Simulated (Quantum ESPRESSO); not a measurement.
# SiC (Moissanite 3C) (F-43m) in Quantum ESPRESSO: Berry-phase polarisation with AM05

Aim: the Berry-phase polarisation of SiC (Moissanite 3C) with AM05.

Program: Quantum ESPRESSO 7.5. These are calculated values, not measurements. Logs are shortened: lines on timing, memory, paths and dates and some standing lists are left out, and cuts for length are marked.

**Measured values to compare with.**

“Insight into the structural, elastic and electronic properties of a new orthorhombic 6O-SiC polytype”, 2020, pmc:7200658 quotes, for a bulk crystal of SiC: band gap 2.4 eV (indirect).

The runs below are set against these values where they give the same quantity.

**1. Starting point**

Symmetry: F-43m, No. 216, cubic system. Conventional cell: a = 4.358 Å, b = 4.358 Å, c = 4.358 Å, α = 90.00°, β = 90.00°, γ = 90.00°. Around Si (site symmetry -43m) lie 4 C at 1.89 Å. C (site symmetry -43m) is surrounded by 4 Si at 1.89 Å.

**2. Berry-phase polarisation, AM05**

The input, pw.in:

```
&CONTROL
  calculation = 'scf'
  prefix = 'pwscf'
  outdir = './tmp'
  pseudo_dir = './pseudo'
  tprnfor = .true.
  tstress = .true.
  disk_io = 'low'
/
&SYSTEM
  ibrav = 0
  A = 3.08157135
  nat = 2
  ntyp = 2
  ecutwfc = 55
  ecutrho = 440
  nbnd = 9
  input_dft = 'XC-000I-000I-120L-135L-000I-000I'
  occupations = 'smearing'
  smearing = 'fd'
  degauss = 0.00367493
/
&ELECTRONS
  conv_thr = 4d-10
  electron_maxstep = 120
  mixing_beta = 0.5
/
ATOMIC_SPECIES
Si    28.0850 Si.pbe-n-rrkjus_psl.1.0.0.UPF
C     12.0110 C.pbe-n-kjpaw_psl.1.0.0.UPF
CELL_PARAMETERS alat
   0.0000000000    0.7071067817    0.7071067817
   0.7071067817    0.0000000000    0.7071067817
   0.7071067817    0.7071067817    0.0000000000
ATOMIC_POSITIONS alat
Si     0.0000000000    0.0000000000    0.0000000000
C      1.0606601726    1.0606601726    1.0606601726
K_POINTS automatic
6 6 6 0 0 0
```

The input, scf2.in:

```
&CONTROL
  calculation = 'scf'
  prefix = 'pwscf'
  outdir = './tmp'
  pseudo_dir = './pseudo'
  tprnfor = .true.
  tstress = .true.
  disk_io = 'low'
/
&SYSTEM
  ibrav = 0
  A = 3.08157135
  nat = 2
  ntyp = 2
  ecutwfc = 55
  ecutrho = 440
  nbnd = 9
  input_dft = 'XC-000I-000I-120L-135L-000I-000I'
  occupations = 'fixed'
/
&ELECTRONS
  conv_thr = 1d-11
  electron_maxstep = 120
  mixing_beta = 0.5
  startingpot = 'file'
  startingwfc = 'file'
/
ATOMIC_SPECIES
Si    28.0850 Si.pbe-n-rrkjus_psl.1.0.0.UPF
C     12.0110 C.pbe-n-kjpaw_psl.1.0.0.UPF
CELL_PARAMETERS alat
   0.0000000000    0.7071067817    0.7071067817
   0.7071067817    0.0000000000    0.7071067817
   0.7071067817    0.7071067817    0.0000000000
ATOMIC_POSITIONS alat
Si     0.0000000000    0.0000000000    0.0000000000
C      1.0606601726    1.0606601726    1.0606601726
K_POINTS automatic
6 6 6 0 0 0
```

The input, berry1.in:

```
&CONTROL
  calculation = 'nscf'
  prefix = 'pwscf'
  outdir = './tmp'
  pseudo_dir = './pseudo'
  disk_io = 'low'
  lberry = .true.
  gdir = 1
  nppstr = 12
/
&SYSTEM
  ibrav = 0
  A = 3.08157135
  nat = 2
  ntyp = 2
  ecutwfc = 55
  ecutrho = 440
  input_dft = 'XC-000I-000I-120L-135L-000I-000I'
  occupations = 'fixed'
  nosym = .true.
/
&ELECTRONS
  conv_thr = 1d-09
  electron_maxstep = 120
  mixing_beta = 0.5
  diago_david_ndim = 4
  startingwfc = 'random'
/
ATOMIC_SPECIES
Si    28.0850 Si.pbe-n-rrkjus_psl.1.0.0.UPF
C     12.0110 C.pbe-n-kjpaw_psl.1.0.0.UPF
CELL_PARAMETERS alat
   0.0000000000    0.7071067817    0.7071067817
   0.7071067817    0.0000000000    0.7071067817
   0.7071067817    0.7071067817    0.0000000000
ATOMIC_POSITIONS alat
Si     0.0000000000    0.0000000000    0.0000000000
C      1.0606601726    1.0606601726    1.0606601726
K_POINTS automatic
12 6 6 0 0 0
```

The input, berry2.in:

```
&CONTROL
  calculation = 'nscf'
  prefix = 'pwscf'
  outdir = './tmp'
  pseudo_dir = './pseudo'
  disk_io = 'low'
  lberry = .true.
  gdir = 2
  nppstr = 12
/
&SYSTEM
  ibrav = 0
  A = 3.08157135
  nat = 2
  ntyp = 2
  ecutwfc = 55
  ecutrho = 440
  input_dft = 'XC-000I-000I-120L-135L-000I-000I'
  occupations = 'fixed'
  nosym = .true.
/
&ELECTRONS
  conv_thr = 1d-09
  electron_maxstep = 120
  mixing_beta = 0.5
  diago_david_ndim = 4
  startingwfc = 'random'
/
ATOMIC_SPECIES
Si    28.0850 Si.pbe-n-rrkjus_psl.1.0.0.UPF
C     12.0110 C.pbe-n-kjpaw_psl.1.0.0.UPF
CELL_PARAMETERS alat
   0.0000000000    0.7071067817    0.7071067817
   0.7071067817    0.0000000000    0.7071067817
   0.7071067817    0.7071067817    0.0000000000
ATOMIC_POSITIONS alat
Si     0.0000000000    0.0000000000    0.0000000000
C      1.0606601726    1.0606601726    1.0606601726
K_POINTS automatic
6 12 6 0 0 0
```

The input, berry3.in:

```
&CONTROL
  calculation = 'nscf'
  prefix = 'pwscf'
  outdir = './tmp'
  pseudo_dir = './pseudo'
  disk_io = 'low'
  lberry = .true.
  gdir = 3
  nppstr = 12
/
&SYSTEM
  ibrav = 0
  A = 3.08157135
  nat = 2
  ntyp = 2
  ecutwfc = 55
  ecutrho = 440
  input_dft = 'XC-000I-000I-120L-135L-000I-000I'
  occupations = 'fixed'
  nosym = .true.
/
&ELECTRONS
  conv_thr = 1d-09
  electron_maxstep = 120
  mixing_beta = 0.5
  diago_david_ndim = 4
  startingwfc = 'random'
/
ATOMIC_SPECIES
Si    28.0850 Si.pbe-n-rrkjus_psl.1.0.0.UPF
C     12.0110 C.pbe-n-kjpaw_psl.1.0.0.UPF
CELL_PARAMETERS alat
   0.0000000000    0.7071067817    0.7071067817
   0.7071067817    0.0000000000    0.7071067817
   0.7071067817    0.7071067817    0.0000000000
ATOMIC_POSITIONS alat
Si     0.0000000000    0.0000000000    0.0000000000
C      1.0606601726    1.0606601726    1.0606601726
K_POINTS automatic
6 6 12 0 0 0
```

Potentials or basis: SSSP 1.3 efficiency PBE.

On the command line:

```bash
$ OMP_NUM_THREADS=1 pw.x -in pw.in > pw.out
$ OMP_NUM_THREADS=1 pw.x -in scf2.in > scf2.out
$ OMP_NUM_THREADS=1 pw.x -in berry1.in > berry1.out
$ OMP_NUM_THREADS=1 pw.x -in berry2.in > berry2.out
$ OMP_NUM_THREADS=1 pw.x -in berry3.in > berry3.out
```

pw.out:

```text
This program is part of the open-source Quantum ESPRESSO suite
     for quantum simulation of materials; please cite
         "P. Giannozzi et al., J. Phys.:Condens. Matter 21 395502 (2009);
         "P. Giannozzi et al., J. Phys.:Condens. Matter 29 465901 (2017);
         "P. Giannozzi et al., J. Chem. Phys. 152 154105 (2020);
     in publications or presentations arising from this work. More details at

     file C.pbe-n-kjpaw_psl.1.0.0.UPF: wavefunction(s)  2S 2P renormalized

     IMPORTANT: XC functional enforced from input :
     Exchange-correlation= XC-000I-000I-120L-135L-000I-000I
                           (   0   0 120 135   0   0   0)
     Any further DFT definition will be discarded
     Please, verify this is what you really want

     Message from routine setup:
     using ibrav=0 with symmetry is DISCOURAGED, use correct ibrav instead

     G-vector sticks info
     --------------------
     sticks:   dense  smooth     PW     G-vecs:    dense   smooth      PW
     Sum        1039     511    163                21883     7727    1411

     Using Slab Decomposition

     bravais-lattice index     =            0
     lattice parameter (alat)  =       5.8233  a.u.
     unit-cell volume          =     139.6363 (a.u.)^3
     number of atoms/cell      =            2
     number of atomic types    =            2
     number of electrons       =         8.00
     number of Kohn-Sham states=            9
     kinetic-energy cutoff     =      55.0000  Ry
     charge density cutoff     =     440.0000  Ry
     scf convergence threshold =      4.0E-10
     mixing beta               =       0.5000
     number of iterations used =            8  plain     mixing
     Exchange-correlation= XC-000I-000I-120L-135L-000I-000I
                           (   0   0 120 135   0   0   0)

     celldm(1)=   5.823326  celldm(2)=   0.000000  celldm(3)=   0.000000
     celldm(4)=   0.000000  celldm(5)=   0.000000  celldm(6)=   0.000000

     crystal axes: (cart. coord. in units of alat)
               a(1) = (   0.000000   0.707107   0.707107 )
               a(2) = (   0.707107   0.000000   0.707107 )
               a(3) = (   0.707107   0.707107   0.000000 )

     reciprocal axes: (cart. coord. in units 2 pi/alat)
               b(1) = ( -0.707107  0.707107  0.707107 )
               b(2) = (  0.707107 -0.707107  0.707107 )
               b(3) = (  0.707107  0.707107 -0.707107 )

     PseudoPot. # 1 for Si read from file:
     Si.pbe-n-rrkjus_psl.1.0.0.UPF
     Pseudo is Ultrasoft + core correction, Zval =  4.0
     Generated using "atomic" code by A. Dal Corso  v.5.1
     Using radial grid of 1141 points,  6 beta functions with:
                l(1) =   0
                l(2) =   0
                l(3) =   1
                l(4) =   1
                l(5) =   2
                l(6) =   2
     Q(r) pseudized with 0 coefficients

     PseudoPot. # 2 for C  read from file:
     C.pbe-n-kjpaw_psl.1.0.0.UPF
     Pseudo is Projector augmented-wave + core cor, Zval =  4.0
     Generated using "atomic" code by A. Dal Corso  v.5.1
     Shape of augmentation charge: PSQ
     Using radial grid of 1073 points,  4 beta functions with:
                l(1) =   0
                l(2) =   0
                l(3) =   1
                l(4) =   1
     Q(r) pseudized with 0 coefficients

     atomic species   valence    mass     pseudopotential
     Si                4.00    28.08500     Si( 1.00)
     C                 4.00    12.01100     C ( 1.00)

     24 Sym. Ops. (no inversion) found

   Cartesian axes

     site n.     atom                  positions (alat units)
         1        Si     tau(   1) = (   0.0000000   0.0000000   0.0000000  )
         2        C      tau(   2) = (   1.0606602   1.0606602   1.0606602  )

     number of k points=    16  Fermi-Dirac smearing, width (Ry)=  0.0037
                       cart. coord. in units 2pi/alat
        k(    1) = (   0.0000000   0.0000000   0.0000000), wk =   0.0092593
        k(    2) = (   0.1178511   0.1178511  -0.1178511), wk =   0.0740741
        k(    3) = (   0.2357023   0.2357023  -0.2357023), wk =   0.0740741
        k(    4) = (  -0.3535534  -0.3535534   0.3535534), wk =   0.0370370
        k(    5) = (   0.2357023  -0.0000000   0.0000000), wk =   0.0555556
        k(    6) = (   0.3535534   0.1178511  -0.1178511), wk =   0.2222222
[... 8 lines left out ...]
        k(   15) = (  -0.1178511  -0.3535534   0.5892557), wk =   0.2222222
        k(   16) = (  -0.7071068   0.2357023   0.0000000), wk =   0.1111111

     Dense  grid:    21883 G-vectors     FFT dimensions: (  40,  40,  40)

     Smooth grid:     7727 G-vectors     FFT dimensions: (  27,  27,  27)

     WARNING: libxc functional with ID  120 depends
      on external parameters: check the user_guide of
      QE if you need to modify them or to check their
      default values.

     WARNING: libxc functional with ID  135 depends
      on external parameters: check the user_guide of
      QE if you need to modify them or to check their
      default values.

     Initial potential from superposition of free atoms

     starting charge       7.9994, renormalised to       8.0000
     Starting wfcs are    8 randomized atomic wfcs +    1 random wfcs

     Self-consistent Calculation

     iteration #  1     ecut=    55.00 Ry     beta= 0.50
     Davidson diagonalization with overlap
     ethr =  1.00E-02,  avg # of iterations =  5.2

     total energy              =     -29.17528684 Ry
     estimated scf accuracy    <       0.39830208 Ry

     iteration #  2     ecut=    55.00 Ry     beta= 0.50
     Davidson diagonalization with overlap
     ethr =  4.98E-03,  avg # of iterations =  1.6

     total energy              =     -29.26926724 Ry
     estimated scf accuracy    <       0.02192567 Ry

     iteration #  3     ecut=    55.00 Ry     beta= 0.50
     Davidson diagonalization with overlap
     ethr =  2.74E-04,  avg # of iterations =  2.4

     total energy              =     -29.27194595 Ry
     estimated scf accuracy    <       0.00288881 Ry

     iteration #  4     ecut=    55.00 Ry     beta= 0.50
     Davidson diagonalization with overlap
     ethr =  3.61E-05,  avg # of iterations =  1.6

     total energy              =     -29.27211447 Ry
     estimated scf accuracy    <       0.00024044 Ry

     iteration #  5     ecut=    55.00 Ry     beta= 0.50
     Davidson diagonalization with overlap
     ethr =  3.01E-06,  avg # of iterations =  3.8

     total energy              =     -29.27213406 Ry
     estimated scf accuracy    <       0.00002101 Ry

     iteration #  6     ecut=    55.00 Ry     beta= 0.50
     Davidson diagonalization with overlap
     ethr =  2.63E-07,  avg # of iterations =  1.9

     total energy              =     -29.27213869 Ry
     estimated scf accuracy    <       0.00000016 Ry

     iteration #  7     ecut=    55.00 Ry     beta= 0.50
     Davidson diagonalization with overlap
     ethr =  2.00E-09,  avg # of iterations =  2.6

     total energy              =     -29.27213879 Ry
     estimated scf accuracy    <       0.00000005 Ry

     iteration #  8     ecut=    55.00 Ry     beta= 0.50
     Davidson diagonalization with overlap
     ethr =  6.47E-10,  avg # of iterations =  2.0

     total energy              =     -29.27213880 Ry
     estimated scf accuracy    <          1.5E-09 Ry

     iteration #  9     ecut=    55.00 Ry     beta= 0.50
     Davidson diagonalization with overlap
     ethr =  1.89E-11,  avg # of iterations =  2.2

     End of self-consistent calculation

          k = 0.0000 0.0000 0.0000 (   941 PWs)   bands (ev):

    -5.9785   9.4498   9.4498   9.4498  15.6782  16.6827  16.6827  16.6827
    23.8782

          k = 0.1179 0.1179-0.1179 (   947 PWs)   bands (ev):

    -5.4363   7.0648   9.1166   9.1166  15.7454  17.2015  17.2015  17.7527
    22.3245

          k = 0.2357 0.2357-0.2357 (   956 PWs)   bands (ev):

    -3.8972   3.2348   8.5996   8.5996  15.0817  17.0047  17.0047  19.2712
    23.6360

          k =-0.3536-0.3536 0.3536 (   960 PWs)   bands (ev):

    -2.3636   0.8362   8.3905   8.3905  14.8312  16.5813  16.5813  19.3761
    25.4935

          k = 0.2357-0.0000 0.0000 (   962 PWs)   bands (ev):

    -5.2552   7.6601   8.3274   8.3274  14.9004  16.7384  18.4278  18.4278
    20.1960

          k = 0.3536 0.1179-0.1179 (   965 PWs)   bands (ev):

    -4.0389   4.6526   7.6363   7.6884  14.2617  16.9418  18.3758  19.0341
    22.0169

          k =-0.2357-0.4714 0.4714 (   972 PWs)   bands (ev):

    -2.2264   1.6168   6.6518   7.6813  14.1799  17.2109  18.2253  20.0151
    23.2955

          k =-0.1179-0.3536 0.3536 (   961 PWs)   bands (ev):

    -2.8134   2.4748   6.2163   8.2890  15.0407  17.1258  17.7506  20.0080
    22.7520

          k = 0.0000-0.2357 0.2357 (   949 PWs)   bands (ev):

    -4.5553   5.5305   6.9816   9.0720  16.3973  16.9948  17.4404  18.3081
    20.7271

          k = 0.4714-0.0000 0.0000 (   962 PWs)   bands (ev):

    -3.1841   4.3896   6.8151   6.8151  11.9701  14.5381  21.5277  21.5277
    22.4175

          k =-0.1179-0.5893 0.5893 (   966 PWs)   bands (ev):

    -1.6022   2.5715   5.0500   6.6453  12.0634  15.5580  21.4882  21.5864
    23.5925

          k =-0.0000-0.4714 0.4714 (   961 PWs)   bands (ev):

    -1.2838   2.3666   3.7446   7.2558  13.1592  18.5463  20.1485  20.9317
    22.2678

          k =-0.7071 0.0000 0.0000 (   982 PWs)   bands (ev):

    -0.8896   1.5945   6.2328   6.2328  10.6843  13.6439  23.3946  23.3946
    24.1535

          k =-0.2357-0.4714 0.7071 (   958 PWs)   bands (ev):

    -2.6002   3.4776   5.2991   6.9982  14.2455  17.1024  17.9670  21.0534
    22.6875

          k =-0.1179-0.3536 0.5893 (   960 PWs)   bands (ev):

    -1.2650   2.0165   4.6893   6.2848  14.4702  17.2663  19.6916  20.6460
    22.2810

          k =-0.7071 0.2357 0.0000 (   970 PWs)   bands (ev):

    -0.7126   2.1114   4.8861   5.0037  13.3470  16.4408  20.2095  21.5774
    23.5443

     the Fermi energy is    10.0672 ev

!    total energy              =     -29.27213880 Ry
     estimated scf accuracy    <          9.3E-11 Ry
     smearing contrib. (-TS)   =      -0.00000001 Ry
     internal energy E=F+TS    =     -29.27213879 Ry

     The total energy is F=E-TS. E is the sum of the following terms:
     one-electron contribution =       5.87108033 Ry
     hartree contribution      =       2.29100099 Ry
     xc contribution           =     -10.75316275 Ry
     ewald contribution        =     -20.93122177 Ry
     one-center paw contrib.   =      -5.74983559 Ry

     convergence has been achieved in   9 iterations

     Forces acting on atoms (cartesian axes, Ry/au):

     atom    1 type  1   force =    -0.00000000    0.00000000   -0.00000000
     atom    2 type  2   force =     0.00000000   -0.00000000    0.00000000

     Total force =     0.000000     Total SCF correction =     0.000000

     Computing stress (Cartesian axis) and pressure

          total   stress  (Ry/bohr**3)                   (kbar)     P=        0.43
   0.00000294  -0.00000000  -0.00000000            0.43       -0.00       -0.00
  -0.00000000   0.00000294   0.00000000           -0.00        0.43        0.00
   0.00000000   0.00000000   0.00000294            0.00        0.00        0.43

=------------------------------------------------------------------------------=
   JOB DONE.
=------------------------------------------------------------------------------=
```

It took 35 s on 1 thread of Arm Neoverse V2, shared host; peak memory 0.11 GiB.

What came out:

```yaml
Free_energy: -398.2677 eV
Pressure_after_relaxing: 0.0 GPa
Band_gap_on_the_k_mesh: 1.23 eV, indirect (least direct gap 4.45 eV)
```

Levels at points of the mesh, in eV from the valence-band top:
```tsv
k point	band 1	band 2	band 3	band 4	band 5	band 6	band 7	band 8	band 9
(0.00, 0.00, 0.00)	-15.43	0.00	0.00	0.00	6.23	7.23	7.23	7.23	14.43
(0.00, 0.00, -0.50)	-11.81	-8.61	-1.06	-1.06	5.38	7.13	7.13	9.93	16.04
(0.00, -0.50, -0.50)	-10.34	-7.86	-3.22	-3.22	1.23	4.19	13.94	13.94	14.70
```

Berry-phase polarisation along the lattice vectors (C/m²): -2.387, -2.387, -2.387; quanta: 4.772, 4.772, 4.772

Berry phases in units of 2π:
```tsv
direction	ionic	electronic	their sum is defined modulo
a1	-1.000	-0.001	2
a2	-1.000	-0.001	2
a3	-1.000	-0.001	2
```

Caveat: the potentials were made for another functional, which shifts forces and pressure.

**3. How close it comes**

Step 2. A measured gap of SiC is 2.4 eV (indirect; quoted in “Insight into the structural, elastic and electronic properties of a new orthorhombic 6O-SiC polytype”, 2020, pmc:7200658); the calculated 1.23 eV misses it by -1.17 eV. The value is that of AM05 on a finite k mesh, which can miss the band edges, without temperature or zero-point motion. Semilocal functionals fall short of measured gaps as a rule.
